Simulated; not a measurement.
Calculated with an electronic-structure code: BaCoS2, settings compared

Launch command:

```bash
dft run input.yaml --threads 1 --pin off --max-ram 2560MiB --backend cpu --events-out ev --progress --plain --runs-dir out
```

The input file (plane waves):

```yaml
crystal:
  lattice:
    - [3.199139, 3.224618, 0.0]
    - [3.199139, -3.224618, 0.0]
    - [0.0, 0.0, -8.880885]
  atoms:
    - { symbol: Ba, position: [0.25, 0.75, 0.8019] }
    - { symbol: Ba, position: [0.75, 0.25, 0.1981] }
    - { symbol: Co, position: [0.25, 0.75, 0.4068] }
    - { symbol: Co, position: [0.75, 0.25, 0.5932] }
    - { symbol: S, position: [0.25, 0.75, 0.1504] }
    - { symbol: S, position: [0.75, 0.25, 0.8496] }
    - { symbol: S, position: [0.75, 0.75, 0.5] }
    - { symbol: S, position: [0.25, 0.25, 0.5] }
  symmetry: { tolerance: 0.0003 }
kpoints:
  mp_grid: { grid: [4, 4, 2], shift: [0, 0, 0] }
magnetization:
  spin_polarized: false
scf:
  occupations: { method: cold, width: 0.2213 }
hamiltonian:
  pseudopotentials: { kind: paw }
  xc: r2scan
basis:
  ecutwfc: 500
output:
  forces: true
  stress: true
  eigenvalues: true
  write_density: true
  write_potential: true
  elf: true
  volumetric_format: npy
```

Origin of the cell: a database entry, scaled a little.

Output of this run (shortened):

```
Pseudopotentials: kind: paw
Pseudopotential: Ba, paw, valence charge 10, recommended cutoff 500 eV (meta_gga), Ba.paw
Pseudopotential: Co, paw, valence charge 17, recommended cutoff 500 eV (meta_gga), Co.paw
Pseudopotential: S, paw, valence charge 6, recommended cutoff 500 eV (meta_gga), S.paw
Functional definition: r2SCAN
  exchange = r2scan_x(k0 = k0, k1 = k1, a1 = a1)
  correlation = r2scan_c
Crystal: 8 atoms, lattice volume = 183.230 Å³
Basis set: ecut = 500 eV, 4661 PW (Γ), exchange–correlation on 144×144×288 points (64 copies of the dense FFT grid, shifted against one another)
Bands: 47, of which v1, the nominal top of the filled ones, is band 39 counted from 1 (38 counted from 0)
Symmetry: 8 space group operations
[… 11 lines left out …]
Initial density: superposition of atomic densities (neutral atoms: chi_scale 0, normalization atom), corrected by the library's trained network
Functional: x = r2scan, c = r2scan; τ floored in thin density (d = 2e-4 eV/Å³)
SCF iter   1: F=—  HF=-25824.830521 eV  Δρ=1.46e-2  dr2=2.16e-1  dr2_τ=1.22e-1
SCF iter   2: F=—  HF=-25825.085656 eV  S|Δr|=    0.00e0  Δρ=8.58e-3  dr2=8.51e-2  dr2_τ=4.73e-3  defer=21
SCF iter   3: F=—  HF=-25825.082403 eV  S|Δr|=    0.00e0  Δρ=5.74e-3  dr2=1.46e-2  dr2_τ=1.76e-3  defer=21
SCF iter   4: F=—  HF=-25825.079666 eV  S|Δr|=    0.00e0  Δρ=1.02e-3  dr2=2.58e-3  dr2_τ=1.58e-4  defer=21
SCF iter   5: F=—  HF=-25825.079678 eV  S|Δr|=    0.00e0  Δρ=5.49e-4  dr2=7.85e-4  dr2_τ=2.52e-5  defer=21
SCF iter   6: F=—  HF=-25825.079645 eV  S|Δr|=    0.00e0  Δρ=1.33e-4  dr2=5.40e-5  dr2_τ=1.19e-6  defer=21
SCF iter   7: F=—  HF=-25825.079743 eV  S|Δr|=    0.00e0  Δρ=5.13e-5  dr2=1.07e-5  dr2_τ=1.17e-7  defer=21
SCF iter   8: F=—  HF=-25825.079743 eV  S|Δr|=    0.00e0  Δρ=2.11e-5  dr2=8.24e-7  dr2_τ=1.62e-8  defer=21
SCF iter   9: F=-25825.079743 eV  HF=-25825.079743 eV  S|Δr|=    0.00e0  Δρ=4.94e-6  dr2=2.96e-8  dr2_τ=1.11e-9
SCF 1 converged in 9 iterations: F = -25825.079743 eV  dr2 = 2.96e-8
SCF converged after 9 iterations
Stability not checked: this state was not tested for a lower state beside it, because cold or Methfessel-Paxton smearing, or corrected tetrahedra, fill the levels in a way that the test cannot read (fill_not_monotonic; […]
Free energy (F): -25825.079743 eV
Harris-Foulkes:  -25825.079743 eV  (|F-HF|=1.79e-8)
Internal energy: -25825.066418 eV  (E = F + TS)
E sigma→0 (E₀):  -25825.075301 eV
Entropy (-TS):   -0.013325 eV (-1.666 meV/atom)
Fermi energy:    8.710538 eV
--- Per-component energies (eV) ---
  E_band       = -901.234557
  E_kinetic    = 1664.488495
  E_local      = -11754.455765  (includes V_loc(G=0)·N_el)
  E_nonlocal   = 1151.464649
  E_hartree    = 5110.773388
  E_xc         = -993.447611
  E_vxc        = -1127.442257  (∫ρ·V_xc dr)
  E_paw        = -15995.442970  (= ΣΔE_a)
  E_vpaw       = -1117.392198  (= ΣTr[D̂ρ^β])
  E_aug_tail   = 0.000074  (compensation charges beyond the density's cutoff)
  E_vtau       = 60.550920  (kinetic-family band-sum trace: ∫τ·v_τ [+ j·A + Jᵃ·Aᵃ] dr)
  E_ewald      = -5007.558030
  E_core_change = -0.888648  (= ΣΔE_core)
  E_smearing   = -0.013325  (= −TS)
  Σ components = -25825.079743   (vs F -25825.079743, Δ=0.00e0)
[… 4 lines left out …]
  atom   4  Co    -0.000000     0.000000     0.522368
  atom   5  S      0.000000     0.000000    -0.593026
  atom   6  S     -0.000000    -0.000000     0.593026
  atom   7  S     -0.000000     0.000000    -0.000000
  atom   8  S      0.000000    -0.000000     0.000000
  max |Σ_I F_I| component: 1.11e-16 eV/Å
--- Stress (GPa, compression-positive) ---
       -7.073378      -0.000000       0.000000
       -0.000000      -7.906921      -0.000000
        0.000000      -0.000000      -2.857782
  P = ⅓ Tr σ = -5.9460 GPa (-59.460 kbar)
```

The same input was run again with these changes:

1. `scf.algorithm` default → density_mixing
2. `scf.occupations.width` 0.2213 → default; `scf.occupations.method` cold → tetrahedron; `kpoints.mp_grid.grid` [4, 4, 2] → [6, 6, 3]
3. `accuracy` default → low; `kpoints.mp_grid.shift` [0, 0, 0] → [0.5, 0.5, 0.5]
4. `crystal.lattice` scaled; `scf.max_iter` default → 100

| run | end | SCF iterations | P (GPa) | max force component (eV/Å) | moment (μB) | ΔE(σ→0) (meV/atom) |
| --- | --- | --- | --- | --- | --- | --- |
| base | converged | 9 | -5.95 | 0.593 | – | 0 |
| 1 | converged | 9 | -5.95 | 0.593 | – | 0.00 |
| 2 | converged | 11 | -5.95 | 0.693 | – | -6.09 |
| 3 | converged | 10 | -5.86 | 1.049 | – | -4.41 |
| 4 | converged | 16 | 5217.35 | 84.091 | – | – |

Energies are compared only where functional, datasets, charge and starting cell are the same.

Not properties of the system: run 3 (too coarse or loose: `accuracy` = low), run 4 (a lattice far too small).

Caveats of the base run: no spin polarisation, so a magnetic state may lie lower; the k mesh is coarse if the cell is a metal; wide smearing.

Run 2: forces and stress under tetrahedra may miss the slope of the energy.

Time of the base run: 32 s of wall time on 1 CPU thread(s) of a shared host, from the program's own first density.
